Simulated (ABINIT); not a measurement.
The system is Hf2S.

```
CELL_PARAMETERS angstrom
3.37427 0.00000 0.00000
-1.68714 2.92221 0.00000
0.00000 0.00000 11.71741
ATOMIC_POSITIONS crystal
Hf 0.33333 0.66667 0.10019
Hf 0.66667 0.33333 0.60019
Hf 0.33333 0.66667 0.39981
Hf 0.66667 0.33333 0.89981
S 0.00000 0.00000 0.25000
S 0.00000 0.00000 0.75000
```

The cell comes from a database or a generator and needn't be the stable form of this composition.

| Property | Result |
| --- | --- |
| Program | ABINIT 10.8.3 (patched build) |
| Task | single point |
| Functional | PBE |
| Potentials or basis | JTH PAW PBE v2.0 |
| Cutoff | 544 eV |
| k mesh | 9 × 9 × 3 |
| Occupations | fermi-dirac, width 0.05 eV |
| Spin | no spin polarisation |

On this cell: pressure 1.8 GPa; largest force 0.069 eV/Å; band gap on the k mesh none (metal or under the smearing width).

The same run follows on a disturbed copy (atoms moved at random, drawn with an rms of 0.05 Å):

```
CELL_PARAMETERS angstrom
3.37427 0.00000 0.00000
-1.68714 2.92221 0.00000
0.00000 0.00000 11.71741
ATOMIC_POSITIONS crystal
Hf 0.34133 0.65976 0.10036
Hf 0.66935 0.34297 0.60221
Hf 0.32641 0.66904 0.39462
Hf 0.65348 0.33976 0.90242
S 0.98357 0.99616 0.24823
S 0.99348 0.98250 0.75179
```

Q: What does the disturbed cell give?

A: The energy (extrapolated to zero smearing) moves by +13.6 meV/atom; pressure 2.0 GPa; largest force 0.658 eV/Å; band gap on the k mesh none (metal or under the smearing width).

Forces in eV/Å, atoms in the order of the input:
```
Hf  -0.537  0.083  0.127
Hf  -0.034 -0.334 -0.357
Hf  -0.008 -0.080  0.651
Hf   0.385 -0.330 -0.420
S    0.410  0.098  0.001
S   -0.216  0.564 -0.002
```

Stress tensor (GPa, compression positive):
```
1.37 0.34 0.18
0.34 1.82 0.14
0.18 0.14 2.95
```

Run times: of two timed runs behind this (PBE single point; inputs of 6 atoms), the shorter took 2.4 min of wall time and the longer 13 min, on one thread of Arm Neoverse V1. Launch command: `abinit run.abi > log 2>&1`. The hosts were shared, so the times are rough.
